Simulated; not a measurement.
## Stress against strain in InSb

```xyz
4
Lattice="5.3570 0.0000 0.0000 0.0000 5.7120 0.0000 0.0000 0.0000 3.0630" Properties=species:S:1:pos:R:3 pbc="T T T"
In    0.0000    0.0000    0.0000
In    2.6785    2.8560    0.0000
Sb    2.6785    0.0000    2.5576
Sb    0.0000    2.8560    0.5054
```

Atom numbers follow the list: In1, In2, Sb3, Sb4.

Conventional cell: a = 5.357 Å, b = 5.712 Å, c = 3.063 Å, α = 90.00°, β = 90.00°, γ = 90.00°. In (atom 1) is surrounded by 4 Sb at 2.73 to 2.90 Å and 2 In at 3.06 Å. Around Sb (atom 3) lie 4 In at 2.73 to 2.90 Å and 2 Sb at 3.06 Å.

The geometry is COD entry 1525500, unchecked; take it as a test cell.

Spin–orbit coupling is left out, though it moves levels of the heavy atoms by tenths of an eV or more.

Method: DFT, PBE, all-electron LAPW, scalar-relativistic.

Numerical set-up: a Γ-centred 6×6×11 k mesh, Fermi–Dirac smearing of 0.08 eV, basis error target 1 meV/atom, no spin polarisation.

The strain is applied along the Cartesian axes of the cell as listed (γ is the engineering shear, twice εxy = εyz = εzx). Fractional coordinates are held (clamped ions).

σ is the change of stress from the unstrained cell, whose pressure is 17.87 GPa (positive in compression); in σ tension is positive, so slopes are stress–strain coefficients at that pressure. In a metal the k mesh adds noise.

Only quantities that a quadratic follows smoothly over the whole series are listed; rougher ones are left out.

```csv
γ,σxy (GPa),σyz (GPa)
-0.0300,-0.95,-0.43
-0.0200,-0.63,-0.28
-0.0100,-0.30,-0.13
0.0000,0.00,0.00
0.0200,0.55,0.20
0.0300,0.81,0.27
```

Question: Fit the series and read off the stiffness at zero strain.

Answer: Least-squares fits y = p0 + p1 x + p2 x² to the rows give σxy (GPa): p1 = 29.4, p2 = -77; σyz (GPa): p1 = 11.8, p2 = -87.

Question: One run, at γ = 0.0100, is withheld. Predict its row.

Answer: The fits give 0.28, 0.11; the run gave 0.28, 0.11.

Time and hardware: 7 timed runs behind this (inputs of 4 atoms) took 2.7 to 4.2 min of wall time each (median 2.9 min), on one thread of Arm Neoverse V2 or Intel Xeon Platinum 8488C (Sapphire Rapids), where recorded. Launch command of the longest: `dft run input.yaml --threads 1 --pin off --max-ram 4096MiB --backend cpu --events-out ev --progress --plain --runs-dir out`. Some hosts were shared, and the program was a development build.
